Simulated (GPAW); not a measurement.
**CoO: relaxation of cell and atoms with PBEsol**

The system is CoO.

```
CELL_PARAMETERS angstrom
0.00000 2.13150 2.13150
2.13150 0.00000 2.13150
2.13150 2.13150 0.00000
ATOMIC_POSITIONS crystal
Co 0.00000 0.00000 0.00000
O 0.50000 0.50000 0.50000
```

| Property | Result |
| --- | --- |
| Program | GPAW 26.7.0 |
| Task | relaxation of cell and atoms |
| Functional | PBEsol |
| Potentials or basis | PAW data sets generated in the run's folder for this functional |
| Cutoff | 800 eV |
| Basis | pw |
| k mesh | 11 × 11 × 11 |
| Occupations | fermi-dirac, width 0.05 eV |
| Spin | collinear spin, ferromagnetic start |
| Starting moments | [2.0, 0.0] μB |
| Maxiter | 150 |
| Optimizer | BFGS |
| Fmax | 0.05 eV/Å |
| Max steps | 40 |
| Convergence | density=1e-05 forces=0.0001 |

The relaxed volume is 9.12 Å³/atom. The relaxed cell is a = 2.955 Å, b = 2.955 Å, c = 2.955 Å, α = 60.00°, β = 60.00°, γ = 60.00°, the space group after relaxing (to 0.05 Å) is Fm-3m (No. 225) and the energy gained by relaxing is 16.6 meV/atom. The ionic steps are 3, the pressure after relaxing is 0.3 GPa and the band gap on the k mesh is none (metal or under the smearing width). The net moment is 2.81 μB per cell. The site moments are Co +2.43; O +0.23 μB.

Step by step:
```tsv
step	energy change (eV)	largest force (eV/Å)	pressure (GPa)	volume (Å³)
1	0.0000	0.0000	-10.00	19.37
2	-0.0133	0.0000	-7.95	19.12
3	-0.0332	0.0000	0.32	18.24
```

Final structure:
```xyz
2
Lattice="0.0000 2.0892 2.0892 2.0892 0.0000 2.0892 2.0892 2.0892 0.0000" Properties=species:S:1:pos:R:3 pbc="T T T"
Co    0.0000    0.0000    0.0000
O     2.0892    2.0892    2.0892
```

Levels at points of the mesh, in eV from the Fermi level:
Spin up:
| k point | band 5 | band 6 | band 7 | band 8 | band 9 | band 10 | band 11 | band 12 | band 13 |
| --- | --- | --- | --- | --- | --- | --- | --- | --- | --- |
| (0.00, 0.00, 0.00) | -3.30 | -3.30 | -3.22 | -3.22 | -3.22 | 1.02 | 16.68 | 18.20 | 18.20 |
Spin down:
| k point | band 4 | band 5 | band 6 | band 7 | band 8 | band 9 |
| --- | --- | --- | --- | --- | --- | --- |
| (0.00, 0.00, 0.00) | -3.03 | -1.26 | -1.26 | -1.26 | -0.24 | -0.24 |

Wall time 120 s on 1 thread of Arm Neoverse V1 (shared host), peak memory 0.25 GiB.

Caveat: each step starts from the last one's moments, so a moment once lost doesn't come back; the real-space grid changes only in steps as the cell moves; a cell with one magnetic atom can't hold antiferromagnetic order, which such compounds often take; semilocal functionals often make such compounds metallic where correlation or magnetic order opens a gap, which also shifts bond lengths. With open d or f shells a metallic result of PBEsol can be an artefact of self-interaction; +U or a hybrid may open a gap.
